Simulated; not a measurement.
Structures of Sr2AlPd2: which is lowest?

Plane-wave DFT with scalar-relativistic PAW potentials, cutoff 420 eV, Γ-centred meshes chosen by cell and gap, Gaussian smearing with energies taken to zero width. Every cell was relaxed (cell and atoms) in a run of its own, within the symmetry of its start. Functional: PBEsol.

Relaxed structures (starts from databases or built by putting these elements on another compound's sites):
A. I4/mmm, 5 atoms in the computed cell, a = 3.754 Å, c = 18.477 Å; sites (symmetry × multiplicity) Sr 4mm × 4, Al 4/mmm × 2, Pd -4m2 × 4; start: built
B. Fdd2, 10 atoms in the computed cell, a = 10.235 Å, b = 15.620 Å, c = 5.975 Å; sites (symmetry × multiplicity) Sr 1 × 16, Al ..2 × 8, Pd 1 × 16; start: database

Question: Rank them by energy. Could pressure change the order?

Answer:
| structure | group | E − E(lowest) (meV/atom) | V (Å³/atom) | gap on mesh (eV) |
| --- | --- | --- | --- | --- |
| B | Fdd2 | 0.0 | 23.88 | 0.00 |
| A | I4/mmm | 499 | 26.03 | 0.00 |

B is lowest, 499 meV/atom under A. The lowest is also the densest of these, so pressure wouldn't bring one of the others in at first order. Other structures may lie lower than all of these, and vibrations aren't counted.

Of two timed runs behind this (PBEsol cell relaxation; inputs of 5 to 10 atoms), the shorter needed 4.6 min of wall time and the longer 20 min, on one thread of Arm Neoverse V1 or Arm Neoverse V2. Launch command: `dft run input.yaml --threads 1 --pin off --max-ram 2560MiB --backend cpu --events-out ev --progress --plain --runs-dir out`. The hosts were shared, and the program was a development build.
